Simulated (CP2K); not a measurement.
Crystal: MgO2.

```
Mg O
1.0
     4.82861    0.00000    0.00000
     0.00000    4.82861    0.00000
     0.00000    0.00000    4.82861
Mg O
4 8
Direct
  0.00000 0.00000 0.00000
  0.50000 0.00000 0.50000
  0.50000 0.50000 0.00000
  0.00000 0.50000 0.50000
  0.58942 0.91058 0.08942
  0.91058 0.08942 0.58942
  0.08942 0.58942 0.91058
  0.41058 0.41058 0.41058
  0.58942 0.58942 0.58942
  0.91058 0.41058 0.08942
  0.08942 0.91058 0.41058
  0.41058 0.08942 0.91058
```

The cell is a database's computed one.

Base run:

```yaml
Program: CP2K 2026.2
Functional: revPBE
Potentials_or_basis: POTENTIAL_UZH Mg GTH-PBE-q10, O GTH-PBE-q6; DZVP-MOLOPT-PBE-GTH basis
Density_cutoff: 19048 eV
k_mesh: 4 × 4 × 4
Occupations: fermi-dirac, width 0.05 eV
Spin: no spin polarisation
```

Its results: band gap on the k mesh 3.97 eV, indirect (least direct gap 4.16 eV); pressure 12.7 GPa; largest force 0.209 eV/Å.

Task: The run is repeated on the same cell with these changes: functional from revPBE to PW91. What comes out?

Result: Band gap on the k mesh 3.94 eV, indirect (least direct gap 4.13 eV); pressure 9.1 GPa; largest force 0.258 eV/Å.

PW91 binds more tightly than revPBE, so the same cell stands under less pressure.

Caveats: the potentials were made for another functional, which shifts forces and pressure; the basis of atomic orbitals isn't converged, which shifts pressures, moduli and gaps.

A k mesh can miss the band edges.

Wall-clock times with 12 atoms in the input: revPBE single point, 53 s; PW91 single point, 70 s. They ran on one thread of Arm Neoverse V2. Launch command: `OMP_NUM_THREADS=1 cp2k.psmp -i mgo2_scf.inp -o mgo2_scf.out`. This isn't a like-for-like benchmark. The hosts were shared with other jobs, which can slow a run.
